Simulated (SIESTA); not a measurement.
## SiO2: band structure with LDA

The system is SiO2.

```xyz
12
Lattice="5.0691 0.0000 0.0000 -2.5345 4.3899 0.0000 0.0000 0.0000 8.5585" Properties=species:S:1:pos:R:3 pbc="T T T"
Si    0.0000    2.9266    3.7411
Si    0.0000    2.9266    0.5381
Si    2.5345    1.4633    4.8174
Si    2.5345    1.4633    8.0204
O     2.1354    0.0000    0.0000
O     0.0000    2.9266    2.1396
O     2.5345    1.4633    6.4189
O    -1.4668    2.5406    4.2792
O     1.4668    2.5406    0.0000
O     2.9337    0.0000    4.2792
O     1.0677    1.8493    4.2792
O    -1.0677    1.8493    0.0000
```

The cell comes from a database or a generator and needn't be the stable form of this composition.

| Item | Value |
| --- | --- |
| Program | SIESTA 5.4.2 |
| Task | band structure |
| Functional | LDA |
| Potentials or basis | PseudoDojo 0.4 standard (LDA files) |
| Basis | DZP (energy shift 0.003 Ry) |
| Grid cutoff | 800 Ry |
| Energy shift | 0.003 Ry |
| k mesh | 6 × 6 × 3 |
| Occupations | fermi-dirac, width 0.05 eV |
| Spin | no spin polarisation |

| Property | Result |
| --- | --- |
| Pressure | 0.4 GPa |
| Largest force | 0.202 eV/Å |
| Band gap on the k mesh | 6.41 eV, indirect (least direct gap 6.43 eV) |
| Band gap along the path | 6.35 eV, indirect (least direct gap 6.38 eV) |

Forces in eV/Å, atoms in the order of the input:
```
Si   0.000  0.000  0.117
Si   0.000  0.000 -0.117
Si   0.000  0.000 -0.117
Si   0.000  0.000  0.117
O   -0.202  0.000  0.000
O    0.000  0.000  0.000
O    0.000  0.000  0.000
O   -0.101  0.175  0.000
O    0.101  0.175  0.000
O    0.202  0.000  0.000
O   -0.101 -0.175  0.000
O    0.101 -0.175  0.000
```

Stress tensor (GPa, compression positive):
```
0.31 0.00 0.00
0.00 0.31 0.00
0.00 0.00 0.62
```

Levels at the corners of the path, in eV from the valence-band top:
| point | band 28 | band 29 | band 30 | band 31 | band 32 | band 33 | band 34 | band 35 | band 36 | band 37 |
| --- | --- | --- | --- | --- | --- | --- | --- | --- | --- | --- |
| Γ | -0.89 | -0.76 | -0.71 | -0.06 | -0.06 | 6.43 | 7.86 | 8.42 | 8.50 | 8.82 |
| M | -1.28 | -1.03 | -0.81 | -0.67 | -0.04 | 7.83 | 8.29 | 8.87 | 8.98 | 9.10 |
| K | -1.40 | -1.27 | -0.85 | -0.85 | -0.17 | 8.54 | 8.54 | 8.90 | 8.92 | 9.04 |
| Γ | -0.89 | -0.76 | -0.71 | -0.06 | -0.06 | 6.43 | 7.86 | 8.42 | 8.50 | 8.82 |
| A | -0.73 | -0.69 | -0.69 | -0.23 | -0.23 | 6.67 | 6.67 | 8.73 | 8.73 | 9.01 |
| L | -1.17 | -0.80 | -0.80 | -0.39 | -0.39 | 8.06 | 8.06 | 8.52 | 8.52 | 9.30 |
| H | -1.35 | -0.76 | -0.76 | -0.61 | -0.61 | 8.30 | 8.30 | 8.89 | 8.89 | 8.97 |
| A | -0.73 | -0.69 | -0.69 | -0.23 | -0.23 | 6.67 | 6.67 | 8.73 | 8.73 | 9.01 |
| L | -1.17 | -0.80 | -0.80 | -0.39 | -0.39 | 8.06 | 8.06 | 8.52 | 8.52 | 9.30 |
| M | -1.28 | -1.03 | -0.81 | -0.67 | -0.04 | 7.83 | 8.29 | 8.87 | 8.98 | 9.10 |
| K | -1.40 | -1.27 | -0.85 | -0.85 | -0.17 | 8.54 | 8.54 | 8.90 | 8.92 | 9.04 |
| H | -1.35 | -0.76 | -0.76 | -0.61 | -0.61 | 8.30 | 8.30 | 8.89 | 8.89 | 8.97 |

It took 7.5 min on 1 thread of Intel(R) Xeon(R) Processor @ 2.50GHz (Skylake/Cascade Lake), on a shared host, peak memory 0.75 GiB.

Caveat: the basis of atomic orbitals isn't converged, which shifts pressures, moduli and gaps.
